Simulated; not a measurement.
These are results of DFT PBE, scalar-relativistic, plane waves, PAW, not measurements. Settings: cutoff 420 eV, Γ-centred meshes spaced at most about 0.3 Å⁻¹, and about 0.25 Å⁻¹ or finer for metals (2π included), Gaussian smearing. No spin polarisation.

These are static total energies at zero pressure.

**Question.** Order these relaxed structures of Sn4As3 by energy, lowest first, with the energy over the lowest of them.
A.

```cif
data_structure
_symmetry_space_group_name_H-M 'P-62m'
_symmetry_Int_Tables_number 189
_cell_length_a 5.9431
_cell_length_b 5.9431
_cell_length_c 5.7528
_cell_angle_alpha 90.000
_cell_angle_beta 90.000
_cell_angle_gamma 120.000
_cell_volume 175.97
loop_
_atom_site_label
_atom_site_type_symbol
_atom_site_symmetry_multiplicity
_atom_site_Wyckoff_symbol
_atom_site_fract_x
_atom_site_fract_y
_atom_site_fract_z
_atom_site_occupancy
Sn1 Sn 2 c 0.33333 0.66667 0.00000 1
Sn2 Sn 1 b 0.00000 0.00000 0.50000 1
Sn3 Sn 1 a 0.00000 0.00000 0.00000 1
As1 As 3 g 0.53078 0.00000 0.50000 1
```

B.

```cif
data_structure
_symmetry_space_group_name_H-M 'I4/m'
_symmetry_Int_Tables_number 87
_cell_length_a 7.0041
_cell_length_b 7.0041
_cell_length_c 8.6310
_cell_angle_alpha 90.000
_cell_angle_beta 90.000
_cell_angle_gamma 90.000
_cell_volume 423.42
loop_
_atom_site_label
_atom_site_type_symbol
_atom_site_symmetry_multiplicity
_atom_site_Wyckoff_symbol
_atom_site_fract_x
_atom_site_fract_y
_atom_site_fract_z
_atom_site_occupancy
Sn1 Sn 8 h 0.31929 0.12485 0.50000 1
As1 As 4 e 0.00000 0.00000 0.68798 1
As2 As 2 a 0.00000 0.00000 0.00000 1
```

C.

```cif
data_structure
_symmetry_space_group_name_H-M 'R-3m:H'
_symmetry_Int_Tables_number 166
_cell_length_a 4.1465
_cell_length_b 4.1465
_cell_length_c 36.8518
_cell_angle_alpha 90.000
_cell_angle_beta 90.000
_cell_angle_gamma 120.000
_cell_volume 548.73
loop_
_atom_site_label
_atom_site_type_symbol
_atom_site_symmetry_multiplicity
_atom_site_Wyckoff_symbol
_atom_site_fract_x
_atom_site_fract_y
_atom_site_fract_z
_atom_site_occupancy
Sn1 Sn 6 c 0.66667 0.33333 0.19828 1
Sn2 Sn 6 c 0.66667 0.33333 0.04415 1
As1 As 3 a 0.00000 0.00000 0.00000 1
As2 As 6 c 0.33333 0.66667 0.23705 1
```

**Answer.** C (0 meV/atom), B (279 meV/atom), A (301 meV/atom). Forms: C R-3m; B I4/m; A P-62m. Counting As atoms around Sn (those within 1.25 times the shortest such distance or 1.15 times the sum of covalent radii; a plus sign parts nearer from farther groups; the shortest distance is added where it is long for a bond; a slash parts the counts of unlike sites): C has Sn 3/6; B has Sn 3; A has Sn 3+3/6 from 3.4 Å/12 from 4.0 Å. Origin: A and B, invented; C, reached from a cell as deposited in COD, among other starts.

For metals, differences of a few meV/atom aren't resolved. In R-3m, I4/m, P-62m an odd number of electrons in the primitive cell allows no gap without spin; a larger cell or a magnetic state could open one. Cells relaxed within their symmetry can be saddle points. Some structure types and database cells were kept out of the candidates from the start, so a known form may be missing.
